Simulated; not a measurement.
# LaAl5Ni2 (Immm): the equilibrium volume, part 2 of 2

At what volume is LaAl5Ni2 (Immm) free of pressure?

DFT PBE, scalar-relativistic, plane waves, PAW.

## 3. Relaxing cell and atoms

Input file input.yaml:

```yaml
crystal:
  lattice:
    - [-2.00892429, 3.51874733, 4.84146247]
    - [2.00892429, -3.51874733, 4.84146247]
    - [2.00892429, 3.51874733, -4.84146247]
  atoms:
    - { symbol: Al, position: [0.5, 0.0, 0.5] }
    - { symbol: Al, position: [0.84933681, 0.6607177, 0.18861911] }
    - { symbol: Al, position: [0.52790141, 0.3392823, 0.18861911] }
    - { symbol: Al, position: [0.47209859, 0.6607177, 0.81138089] }
    - { symbol: Al, position: [0.15066319, 0.3392823, 0.81138089] }
    - { symbol: La, position: [0.0, 0.0, 0.0] }
    - { symbol: Ni, position: [0.73571632, 0.23571632, 0.5] }
    - { symbol: Ni, position: [0.26428368, 0.76428368, 0.5] }
basis:
  ecutwfc: 420
kpoints:
  mp_grid: { grid: [10, 10, 10] }
hamiltonian:
  xc: pbe
scf:
  occupations: { method: gaussian, width: 0.05 }
output:
  forces: true
  stress: true
  eigenvalues: true
relax:
  adjacent_minimum: "off"
  f_tol: 0.005
  max_steps: 80
  cell: { stress_tol: 0.05 }
```

Command:

```bash
$ dft run input.yaml --threads 8 --pin off --max-ram 14336MiB --backend cpu --events-out ev --progress --plain --runs-dir out
```

Standard output:

```text
Warning: RAYON_NUM_THREADS=8 ignored (pool sized by the plan → 8); use --threads N
Engine: dft, aarch64-unknown-linux-gnu
Pseudopotentials: kind: paw
Pseudopotential: Al, paw, valence charge 3, recommended cutoff 420 eV (normal), Al.paw
Pseudopotential: La, paw, valence charge 11, recommended cutoff 420 eV (normal), La.paw
Pseudopotential: Ni, paw, valence charge 18, recommended cutoff 420 eV (normal), Ni.paw
Functional definition: PBE
  parameter kappa = 0.804
  parameter beta = 0.06672455060314922
  exchange = pbe_x(kappa = kappa, mu = beta*pi^2/3)
  correlation = pbe_c(beta = beta)
Crystal: 8 atoms, lattice volume = 136.895 Å³
Basis set: ecut = 420 eV, 2693 PW (Γ), exchange–correlation on 90×90×90 points (8 copies of the dense FFT grid, shifted against one another)
Bands: 39, of which v1, the nominal top of the filled ones, is band 31 counted from 1 (30 counted from 0)
Symmetry: 8 space group operations
Space group: Immm (ITA 71), of the structure as read, at distance tolerance 5.2e-5 Å
k-points: 171 of 1000
Non-local potential: Al, projectors of the file, l = 0: 2, l = 1: 2, l = 2: 1
Non-local potential: La, projectors of the file, l = 0: 3, l = 1: 2, l = 2: 2, l = 3: 3
Non-local potential: Ni, projectors of the file, l = 0: 3, l = 1: 2, l = 2: 3, l = 3: 1
PAW form: soft (Blöchl's): semilocal exchange-correlation on the pseudo side does not see the compensation charge
PAW one-centre angular grid: Al, 110 points (default); XC on 64 Gauss nodes
PAW one-centre angular grid: La, 590 points (default); XC on 64 Gauss nodes
PAW one-centre angular grid: Ni, 590 points (default); XC on 64 Gauss nodes
Initial density: superposition of atomic densities (neutral atoms: chi_scale 0, normalization atom), corrected by the library's trained network
Initial wavefunctions: pseudopotential atomic-orbital guess
Functional: x = pbe(κ = 0.804, μ = 0.2195149727645171), c = pbe(β = 0.06672455060314922)
SCF iter   1: F=—  HF=-20621.892072 eV  |F-HF|=—  |Δ(HF+E_count)|=         —  Δρ=4.24e-3  dr2=2.94e-2  ethr=1.77e-3  ⟨swp⟩=6.8  Hψ=29194  notcnv=0  defer=8
preconditioner: auto → Kerker (q_TF=auto, 2.391 Å⁻¹)  [metal: Δε(μ)=0.011 eV  Ē_g=6.657 eV  σ=0.050 eV  W_gap=0.12  n_scr=32 (ndim 8)  ℏωp=21.1 eV  f_vac=0.000  D(μ)=2.88/eV (n_scr^D=16)]
SCF iter   2: F=—  HF=-20621.889832 eV  |F-HF|=—  |Δ(HF+E_count)|=   2.24e-3  Δρ=1.62e-3  dr2=6.43e-3  ethr=4.75e-5  ⟨swp⟩=2.1  Hψ=13868  notcnv=0  defer=517
SCF iter   3: F=—  HF=-20621.888797 eV  |F-HF|=—  |Δ(HF+E_count)|=   1.04e-3  Δρ=1.02e-3  dr2=2.22e-3  ethr=1.04e-5  ⟨swp⟩=2.0  Hψ=9390  notcnv=0  defer=517
SCF iter   4: F=—  HF=-20621.888473 eV  |F-HF|=—  |Δ(HF+E_count)|=   3.24e-4  Δρ=1.75e-4  dr2=4.41e-5  ethr=3.58e-6  ⟨swp⟩=2.2  Hψ=8506  notcnv=0  defer=517
SCF iter   5: F=—  HF=-20621.888419 eV  |F-HF|=—  |Δ(HF+E_count)|=   5.39e-5  Δρ=8.26e-5  dr2=8.38e-6  ethr=7.11e-8  ⟨swp⟩=2.1  Hψ=10929  notcnv=0  defer=522
SCF iter   6: F=—  HF=-20621.888418 eV  |F-HF|=—  |Δ(HF+E_count)|=   7.93e-7  Δρ=1.32e-5  dr2=1.83e-7  ethr=1.35e-8  ⟨swp⟩=2.0  Hψ=9307  notcnv=0  defer=522
SCF iter   7: F=-20621.888418 eV  HF=-20621.888418 eV  |F-HF|=4.33e-8  |Δ(HF+E_count)|=   2.39e-9  Δρ=6.52e-6  dr2=4.50e-8  ethr=1.61e-10  ⟨swp⟩=9.9  Hψ=31569  notcnv=0
SCF 1 converged in 7 iterations: F = -20621.888418 eV  dr2 = 4.50e-8
relax step   1: F+E_penalty+E_count = -20621.88841819 eV  Δ(F+E_penalty+E_count) = +0.000e0 eV  max|allowed force component| = 8.089e-2 eV/Å  Δτ_max = 0.0000 Å  P = +1.061 GPa  Ω = 136.895 Å³  (7 SCF iters, dr2 threshold 1.00e-7 eV, accepted)
Crystal: 8 atoms, lattice volume = 138.099 Å³
Basis set: ecut = 420 eV, 2721 PW (Γ), exchange–correlation on 90×90×90 points (8 copies of the dense FFT grid, shifted against one another)
Initial density: handed on by an earlier stage of this run
Initial wavefunctions: those handed on with the density
iter 1 solved again at ethr=1.99e-6 eV; its pass at ethr=3.10e-3 eV (dr2=1.23e-3 eV) is discarded
SCF iter   1: F=—  HF=-20621.894282 eV  |F-HF|=—  |Δ(HF+E_count)|=         —  Δρ=1.04e-3  dr2=1.38e-3  ethr=1.99e-6  ⟨swp⟩=2.0  Hψ=34067  notcnv=0
preconditioner: auto → Kerker (q_TF=auto, 2.387 Å⁻¹)  [metal: Δε(μ)=0.011 eV  Ē_g=6.563 eV  σ=0.050 eV  W_gap=0.13  n_scr=32 (ndim 8)  ℏωp=21.0 eV  f_vac=0.000  D(μ)=2.90/eV (n_scr^D=16)]
SCF iter   2: F=—  HF=-20621.894027 eV  |F-HF|=—  |Δ(HF+E_count)|=   2.55e-4  Δρ=3.57e-4  dr2=4.02e-4  ethr=1.99e-6  ⟨swp⟩=2.1  Hψ=8398  notcnv=0
SCF iter   3: F=—  HF=-20621.893887 eV  |F-HF|=—  |Δ(HF+E_count)|=   1.40e-4  Δρ=1.92e-4  dr2=1.26e-4  ethr=6.48e-7  ⟨swp⟩=1.1  Hψ=6696  notcnv=0
SCF iter   4: F=—  HF=-20621.893853 eV  |F-HF|=—  |Δ(HF+E_count)|=   3.46e-5  Δρ=9.98e-5  dr2=1.17e-5  ethr=2.03e-7  ⟨swp⟩=2.1  Hψ=9854  notcnv=0
iter 5 did not close the SCF: its close was put off for the readings that it lacked (scf_convergence_deferred on its scf_iter line)
SCF iter   5: F=-20621.893851 eV  HF=-20621.893851 eV  |F-HF|=1.97e-7  |Δ(HF+E_count)|=   1.24e-6  Δρ=1.80e-5  dr2=3.59e-7  ethr=1.89e-8  ⟨swp⟩=2.0  Hψ=9870  notcnv=0
SCF iter   6: F=-20621.893851 eV  HF=-20621.893851 eV  |F-HF|=1.68e-8  |Δ(HF+E_count)|=   2.39e-8  Δρ=3.91e-6  dr2=1.86e-8  ethr=5.79e-10  ⟨swp⟩=3.4  Hψ=26026  notcnv=0
SCF 2 converged in 6 iterations: F = -20621.893851 eV  dr2 = 1.86e-8
relax step   2: F+E_penalty+E_count = -20621.89385125 eV  Δ(F+E_penalty+E_count) = -5.433e-3 eV  max|allowed force component| = 4.506e-2 eV/Å  Δτ_max = 0.0070 Å  P = +0.133 GPa  Ω = 138.099 Å³  energy of the carried Pulay correction = -3.466e-4 eV  (6 SCF iters, dr2 threshold 8.00e-7 eV, accepted)
Crystal: 8 atoms, lattice volume = 138.135 Å³
iter 1 solved again at ethr=6.58e-7 eV; its pass at ethr=3.10e-3 eV (dr2=4.08e-4 eV) is discarded
SCF iter   1: F=—  HF=-20621.894815 eV  |F-HF|=—  |Δ(HF+E_count)|=         —  Δρ=3.62e-4  dr2=4.54e-4  ethr=6.58e-7  ⟨swp⟩=2.0  Hψ=32868  notcnv=0
preconditioner: auto → Kerker (q_TF=auto, 2.387 Å⁻¹)  [metal: Δε(μ)=0.008 eV  Ē_g=6.558 eV  σ=0.050 eV  W_gap=0.09  n_scr=32 (ndim 8)  ℏωp=21.0 eV  f_vac=0.000  D(μ)=2.91/eV (n_scr^D=16)]
SCF iter   2: F=—  HF=-20621.894741 eV  |F-HF|=—  |Δ(HF+E_count)|=   7.38e-5  Δρ=2.01e-4  dr2=1.91e-4  ethr=6.58e-7  ⟨swp⟩=1.2  Hψ=6704  notcnv=0
SCF iter   3: F=—  HF=-20621.894704 eV  |F-HF|=—  |Δ(HF+E_count)|=   3.74e-5  Δρ=1.99e-4  dr2=3.72e-5  ethr=3.08e-7  ⟨swp⟩=2.0  Hψ=9563  notcnv=0
SCF iter   4: F=—  HF=-20621.894622 eV  |F-HF|=—  |Δ(HF+E_count)|=   8.14e-5  Δρ=1.87e-5  dr2=9.96e-7  ethr=6.00e-8  ⟨swp⟩=2.0  Hψ=9164  notcnv=0
iter 5 did not close the SCF: its close was put off for the readings that it lacked (scf_convergence_deferred on its scf_iter line)
SCF iter   5: F=-20621.894622 eV  HF=-20621.894622 eV  |F-HF|=2.86e-8  |Δ(HF+E_count)|=   2.90e-7  Δρ=6.24e-6  dr2=5.54e-8  ethr=1.61e-9  ⟨swp⟩=2.0  Hψ=11317  notcnv=0
SCF iter   6: F=-20621.894622 eV  HF=-20621.894622 eV  |F-HF|=8.83e-9  |Δ(HF+E_count)|=   8.79e-9  Δρ=2.87e-6  dr2=1.04e-8  ethr=8.93e-11  ⟨swp⟩=3.1  Hψ=25300  notcnv=0
SCF 3 converged in 6 iterations: F = -20621.894622 eV  dr2 = 1.04e-8
relax step   3: F+E_penalty+E_count = -20621.89462196 eV  Δ(F+E_penalty+E_count) = -7.707e-4 eV  max|allowed force component| = 2.374e-2 eV/Å  Δτ_max = 0.0060 Å  P = +0.024 GPa  Ω = 138.135 Å³  energy of the carried Pulay correction = -3.570e-4 eV  (6 SCF iters, dr2 threshold 1.27e-7 eV, accepted)
Crystal: 8 atoms, lattice volume = 138.131 Å³
Basis set: ecut = 420 eV, 2709 PW (Γ), exchange–correlation on 90×90×90 points (8 copies of the dense FFT grid, shifted against one another)
iter 1 solved again at ethr=2.03e-7 eV; its pass at ethr=3.10e-3 eV (dr2=1.26e-4 eV) is discarded
SCF iter   1: F=—  HF=-20621.894826 eV  |F-HF|=—  |Δ(HF+E_count)|=         —  Δρ=2.86e-4  dr2=1.33e-4  ethr=2.03e-7  ⟨swp⟩=2.1  Hψ=32972  notcnv=0
preconditioner: auto → Kerker (q_TF=auto, 2.387 Å⁻¹)  [metal: Δε(μ)=0.007 eV  Ē_g=6.562 eV  σ=0.050 eV  W_gap=0.08  n_scr=32 (ndim 8)  ℏωp=21.0 eV  f_vac=0.000  D(μ)=2.93/eV (n_scr^D=16)]
SCF iter   2: F=—  HF=-20621.894805 eV  |F-HF|=—  |Δ(HF+E_count)|=   2.04e-5  Δρ=1.33e-4  dr2=4.43e-5  ethr=2.03e-7  ⟨swp⟩=1.8  Hψ=7968  notcnv=0
SCF iter   3: F=—  HF=-20621.894741 eV  |F-HF|=—  |Δ(HF+E_count)|=   6.39e-5  Δρ=1.11e-4  dr2=1.28e-5  ethr=7.15e-8  ⟨swp⟩=2.0  Hψ=9160  notcnv=0
SCF iter   4: F=—  HF=-20621.894720 eV  |F-HF|=—  |Δ(HF+E_count)|=   2.12e-5  Δρ=1.72e-5  dr2=3.39e-7  ethr=2.07e-8  ⟨swp⟩=2.0  Hψ=9180  notcnv=0
iter 5 did not close the SCF: its close was put off for the readings that it lacked (scf_convergence_deferred on its scf_iter line)
SCF iter   5: F=-20621.894720 eV  HF=-20621.894720 eV  |F-HF|=5.44e-9  |Δ(HF+E_count)|=   4.95e-8  Δρ=3.31e-6  dr2=1.48e-8  ethr=5.47e-10  ⟨swp⟩=2.0  Hψ=11522  notcnv=0
SCF iter   6: F=-20621.894720 eV  HF=-20621.894720 eV  |F-HF|=1.73e-9  |Δ(HF+E_count)|=  8.11e-10  Δρ=1.24e-6  dr2=1.99e-9  ethr=2.39e-11  ⟨swp⟩=3.0  Hψ=24132  notcnv=0
SCF 4 converged in 6 iterations: F = -20621.894720 eV  dr2 = 1.99e-9
relax step   4: F+E_penalty+E_count = -20621.89472001 eV  Δ(F+E_penalty+E_count) = -9.805e-5 eV  max|allowed force component| = 7.367e-3 eV/Å  Δτ_max = 0.0047 Å  P = -0.009 GPa  Ω = 138.131 Å³  energy of the carried Pulay correction = -3.556e-4 eV  (6 SCF iters, dr2 threshold 3.52e-8 eV, accepted)
Crystal: 8 atoms, lattice volume = 138.125 Å³
iter 1 solved again at ethr=4.72e-9 eV; its pass at ethr=3.10e-3 eV (dr2=2.93e-6 eV) is discarded
SCF iter   1: F=—  HF=-20621.894793 eV  |F-HF|=—  |Δ(HF+E_count)|=         —  Δρ=4.26e-5  dr2=3.47e-6  ethr=4.72e-9  ⟨swp⟩=2.9  Hψ=34050  notcnv=0
preconditioner: auto → Kerker (q_TF=auto, 2.387 Å⁻¹)  [metal: Δε(μ)=0.011 eV  Ē_g=6.563 eV  σ=0.050 eV  W_gap=0.12  n_scr=32 (ndim 8)  ℏωp=21.0 eV  f_vac=0.000  D(μ)=2.93/eV (n_scr^D=16)]
SCF iter   2: F=—  HF=-20621.894736 eV  |F-HF|=—  |Δ(HF+E_count)|=   5.74e-5  Δρ=2.57e-5  dr2=1.34e-6  ethr=4.72e-9  ⟨swp⟩=1.3  Hψ=7885  notcnv=0
SCF iter   3: F=—  HF=-20621.894736 eV  |F-HF|=—  |Δ(HF+E_count)|=   3.79e-7  Δρ=3.61e-6  dr2=3.05e-8  ethr=2.16e-9  ⟨swp⟩=2.0  Hψ=9846  notcnv=0
iter 4 did not close the SCF: its close was put off for the readings that it lacked (scf_convergence_deferred on its scf_iter line)
SCF iter   4: F=-20621.894736 eV  HF=-20621.894736 eV  |F-HF|=1.47e-9  |Δ(HF+E_count)|=   6.20e-9  Δρ=1.24e-6  dr2=2.95e-9  ethr=4.92e-11  ⟨swp⟩=2.3  Hψ=11602  notcnv=0
iter 5 did not close the SCF: its close was put off for the readings that it lacked (scf_convergence_deferred on its scf_iter line)
SCF iter   5: F=-20621.894736 eV  HF=-20621.894736 eV  |F-HF|=1.31e-9  |Δ(HF+E_count)|=  1.71e-10  Δρ=1.21e-6  dr2=1.29e-9  ethr=4.76e-12  ⟨swp⟩=2.0  Hψ=9706  notcnv=0
SCF iter   6: F=-20621.894736 eV  HF=-20621.894736 eV  |F-HF|=5.46e-11  |Δ(HF+E_count)|=  1.35e-10  Δρ=2.42e-7  dr2=6.64e-11  ethr=2.09e-12  ⟨swp⟩=2.9  Hψ=22185  notcnv=0
SCF 5 converged in 6 iterations: F = -20621.894736 eV  dr2 = 6.64e-11
relax step   5: F+E_penalty+E_count = -20621.89473552 eV  Δ(F+E_penalty+E_count) = -1.551e-5 eV  max|allowed force component| = 1.417e-3 eV/Å  Δτ_max = 0.0002 Å  P = -0.006 GPa  Ω = 138.125 Å³  energy of the carried Pulay correction = -3.539e-4 eV  (6 SCF iters, dr2 threshold 6.91e-9 eV, accepted)
Initial wavefunctions: pseudopotential atomic-orbital guess (no wavefunctions were taken with the density)
iter 1 solved again at ethr=8.43e-7 eV; its pass at ethr=3.10e-3 eV (dr2=5.23e-4 eV) is discarded
SCF iter   1: F=—  HF=-20621.894996 eV  |F-HF|=—  |Δ(HF+E_count)|=         —  Δρ=1.88e-4  dr2=1.02e-6  ethr=8.43e-7  ⟨swp⟩=3.0  Hψ=45567  notcnv=0
eigensolver tolerance schedule: the retry pair's looser diagonalisation over-reported the residual by 509.52 of it (diagonalisation noise at 0.16 of the residual, at the tolerance the schedule requests for it); recorded, not acted on — ethr = c·dr2/N_el stays at c = 1.0e-1
SCF iter   2: F=—  HF=-20621.895054 eV  |F-HF|=—  |Δ(HF+E_count)|=   5.87e-5  Δρ=9.52e-5  dr2=2.66e-7  ethr=1.65e-9  ⟨swp⟩=2.4  Hψ=11953  notcnv=0
SCF iter   3: F=—  HF=-20621.895100 eV  |F-HF|=—  |Δ(HF+E_count)|=   4.58e-5  Δρ=5.62e-6  dr2=2.28e-8  ethr=4.30e-10  ⟨swp⟩=1.1  Hψ=6867  notcnv=0
SCF iter   4: F=—  HF=-20621.895100 eV  |F-HF|=—  |Δ(HF+E_count)|=   2.39e-8  Δρ=3.88e-7  dr2=1.91e-10  ethr=3.68e-11  ⟨swp⟩=2.0  Hψ=10329  notcnv=0
iter 5 did not close the SCF: its close was put off for the readings that it lacked (scf_convergence_deferred on its scf_iter line)
SCF iter   5: F=-20621.895100 eV  HF=-20621.895100 eV  |F-HF|=3.27e-11  |Δ(HF+E_count)|=  2.95e-10  Δρ=2.08e-7  dr2=7.13e-11  ethr=1.00e-12  ⟨swp⟩=1.7  Hψ=7986  notcnv=0
SCF iter   6: F=-20621.895100 eV  HF=-20621.895100 eV  |F-HF|=0.00e0  |Δ(HF+E_count)|=  3.64e-12  Δρ=3.63e-8  dr2=1.65e-12  ethr=1.00e-12  ⟨swp⟩=3.5  Hψ=26118  notcnv=0
SCF 6 converged in 6 iterations: F = -20621.895100 eV  dr2 = 1.65e-12
relax step   6: F+E_penalty+E_count = -20621.89510024 eV  Δ(F+E_penalty+E_count) = -3.647e-4 eV  max|allowed force component| = 1.451e-3 eV/Å  Δτ_max = 0.0000 Å  P = -0.002 GPa  Ω = 138.125 Å³  stress off target by 6.35e-3 GPa  SCF on the basis re-selected at this cell (its energy is not comparable with the rows above)  (6 SCF iters)
basis re-selected at this cell: Δ(F+E_penalty+E_count) = -3.647e-4 eV, ΔP = +0.004 GPa vs the last step (what re-selecting the basis moved, of the pressure what is left beyond the Pulay correction that the steps carried, after the strain that the cell walked since its last selection, with what the two solves' SCF thresholds leave and, on support functions, any second-order correction that the steps lacked; it is no measure of the basis error at this ecutwfc). This SCF's stress stands 6.35e-3 GPa from its target on what of the cell is left free (relax.cell.stress_tol is 5.00e-2 GPa) and its largest allowed force component is 1.45e-3 eV/Å (relax.f_tol is 5.00e-3 eV/Å): within both
SCF converged after 6 iterations
Free energy (F): -20621.895100 eV
Harris-Foulkes:  -20621.895100 eV  (|F-HF|=0.00e0)
Internal energy: -20621.891440 eV  (E = F + TS)
E sigma→0 (E₀):  -20621.893270 eV
Entropy (-TS):   -0.003661 eV (-0.458 meV/atom)
Fermi energy:    10.317562 eV
--- Per-component energies (eV) ---
  E_band       = -819.556436
  E_kinetic    = 877.557252
  E_local      = -11128.446604  (includes V_loc(G=0)·N_el)
  E_nonlocal   = 1415.848176
  E_hartree    = 4832.617820
  E_xc         = -510.044147
  E_vxc        = -514.258145  (∫ρ·V_xc dr)
  E_paw        = -11014.304164  (= ΣΔE_a)
  E_vpaw       = -1135.493671  (= ΣTr[D̂ρ^β])
  E_aug_tail   = 0.000999  (compensation charges beyond the density's cutoff)
  E_ewald      = -5095.120773
  E_smearing   = -0.003661  (= −TS)
  E_closure    = -0.000000  (closes the sum)
  Σ components = -20621.895100   (vs F -20621.895100, Δ=0.00e0)
--- Forces (eV/Å), atoms counted from 1 ---
  atom   1  Al     0.00000000     0.00000000    -0.00000000
  atom   2  Al     0.00000000     0.00145082     0.00032217
  atom   3  Al     0.00000000     0.00145082    -0.00032217
  atom   4  Al     0.00000000    -0.00145082     0.00032217
  atom   5  Al     0.00000000    -0.00145082    -0.00032217
  atom   6  La     0.00000000     0.00000000     0.00000000
  atom   7  Ni     0.00000000     0.00000000     0.00122423
  atom   8  Ni     0.00000000     0.00000000    -0.00122423
  max |Σ_I F_I| component: 0.00e0 eV/Å
--- Stress (GPa, compression-positive) ---
       -0.006347       0.000000       0.000000
        0.000000      -0.005956       0.000000
        0.000000       0.000000       0.006237
  P = ⅓ Tr σ = -0.0020 GPa (-0.020 kbar)
--- Band table (eV; the first three rows and the last of 171) ---
  k-point 0: bands = ["-93.0128", "-93.0128", "-53.4623", "-53.4621", "-53.4175", "-53.4173", "-53.3576", "-53.3576", "-22.1861", "-6.0883", "-5.9509", "-5.6757", "0.5712", "4.2896", "4.4393", "5.1055", "5.8862", "7.2205", "7.4291", "7.6538", "7.7579", "8.0940", "8.1108", "8.1261", "8.1502", "8.2564", "8.7986", "8.9648", "9.1360", "9.4570", "10.7566", "11.1733", "11.2491", "11.5882", "12.3007", "12.3466", "12.4211", "12.4946", "12.5009"]
  k-point 1: bands = ["-93.0128", "-93.0128", "-53.4623", "-53.4621", "-53.4175", "-53.4173", "-53.3577", "-53.3576", "-22.1833", "-6.0828", "-5.9458", "-5.7212", "0.7001", "4.0076", "4.9040", "5.1125", "5.9145", "7.2052", "7.3791", "7.5000", "7.6402", "7.9821", "8.0919", "8.1217", "8.2121", "8.2470", "8.6554", "8.8969", "9.1898", "9.5384", "10.1548", "10.3699", "11.7588", "12.1213", "12.3537", "12.3749", "12.4055", "12.4573", "12.4919"]
  k-point 2: bands = ["-93.0128", "-93.0128", "-53.4623", "-53.4621", "-53.4175", "-53.4173", "-53.3577", "-53.3577", "-22.1761", "-6.0682", "-5.9321", "-5.8372", "1.0736", "3.8605", "5.1177", "5.5347", "6.0153", "6.7644", "6.9249", "7.2736", "7.6047", "7.9047", "8.0719", "8.0983", "8.2423", "8.3170", "8.6111", "8.7880", "9.0384", "9.5056", "9.5565", "9.9968", "12.0203", "12.2375", "12.3327", "12.3604", "12.4545", "12.4777", "12.5121"]
  k-point 170: bands = ["-93.0128", "-93.0128", "-53.4623", "-53.4621", "-53.4176", "-53.4173", "-53.3576", "-53.3576", "-22.1857", "-6.1010", "-5.9837", "-5.6769", "1.7889", "2.0840", "3.9938", "5.8223", "6.9801", "7.0961", "7.3204", "7.5287", "7.7644", "7.7690", "7.8200", "7.9809", "8.1311", "8.2454", "9.3815", "9.6206", "10.3465", "10.6383", "10.8350", "11.3865", "11.6933", "12.0632", "12.1094", "12.3028", "12.3428", "12.3896", "12.3977"]
--- Relaxed structure (5 steps of the walk, 5 accepted, 1 SCFs on fresh bases) ---
  F+E_penalty+E_count = -20621.89510024 eV   max|allowed force component| = 1.451e-3 eV/Å   (the final SCF, on the basis selected at the relaxed cell)
  cell:  # Å, volume = 138.1247 Å³
    - [-2.0148340946604213, 3.5297747883231327, 4.855400469459414]
    - [2.0148340946604213, -3.5297747883231327, 4.855400469459414]
    - [2.0148340946604213, 3.5297747883231327, -4.855400469459414]
  atoms:
    - { symbol: Al, position: [0.5, -5.59852616437562e-21, 0.5] }
    - { symbol: Al, position: [0.8492624789467463, 0.6596465725554548, 0.1896159063912915] }
    - { symbol: Al, position: [0.5299693338358369, 0.34035342744454533, 0.18961590639129156] }
    - { symbol: Al, position: [0.4700306661641631, 0.6596465725554548, 0.8103840936087086] }
    - { symbol: Al, position: [0.15073752105325364, 0.34035342744454533, 0.8103840936087086] }
    - { symbol: La, position: [-1.522732718720212e-20, -5.59852616437562e-21, -9.628801022826501e-21] }
    - { symbol: Ni, position: [0.7359748483341066, 0.23597484833410662, 0.5] }
    - { symbol: Ni, position: [0.2640251516658934, 0.7640251516658934, 0.49999999999999994] }
```

Run time: 41 s. Hardware: 8 threads of Arm Neoverse V1, shared host; peak memory 1.2 GiB.

The steps of the relaxation:

```csv
step,energy from step 1 (meV/atom),largest force component (eV/Å),pressure (GPa),volume (Å³/atom)
1,0.0,0.081,1.06,17.112
2,-0.7,0.045,0.13,17.262
3,-0.8,0.024,0.02,17.267
4,-0.8,0.007,-0.01,17.266
5,-0.8,0.001,-0.01,17.266
6,-0.8,0.001,0.00,17.266
```

Step 1 is the start. Step 6 repeats the geometry before it on a plane-wave basis chosen anew for the final cell, which leaves the energy as it was. The run keeps the 8 symmetry operations that it found, so it can't reach a distortion that breaks them.

Read off: volume 17.266 Å³/atom, pressure 0.00 GPa, metallic.

## 4. The cell, before and after

The cell before and after:

| cell as typed | before | after | change |
| --- | --- | --- | --- |
| a (Å) | 6.313 | 6.332 | +0.3 % |
| b (Å) | 6.313 | 6.332 | +0.3 % |
| c (Å) | 6.313 | 6.332 | +0.3 % |
| β (°) | 112.25 | 112.24 | -0.01° |
| γ (°) | 79.85 | 79.86 | +0.01° |
| volume (Å³/atom) | 17.112 | 17.266 | +0.9 % |
| shortest distance (Å) | 2.282 | 2.292 | +0.4 % |
| space group | Immm | Immm | same |

## 5. Outcome

This closing draws on all 2 parts. Changes of volume or cell count from the first structure of part 1.

```
         quantity                                                                      value
           volume                                                             17.266 Å³/atom
         pressure                                                                   0.00 GPa
conventional cell  a = 4.030 Å, b = 7.060 Å, c = 9.711 Å, α = 90.00°, β = 90.00°, γ = 90.00°
  gap on the mesh                                                               none (metal)
```

Over the 2 runs shown the cell moved from 17.11 to 17.27 Å³/atom, a change of +0.9 %, where the pressure is zero within 0.01 GPa. Spin polarisation wasn't allowed in this run.
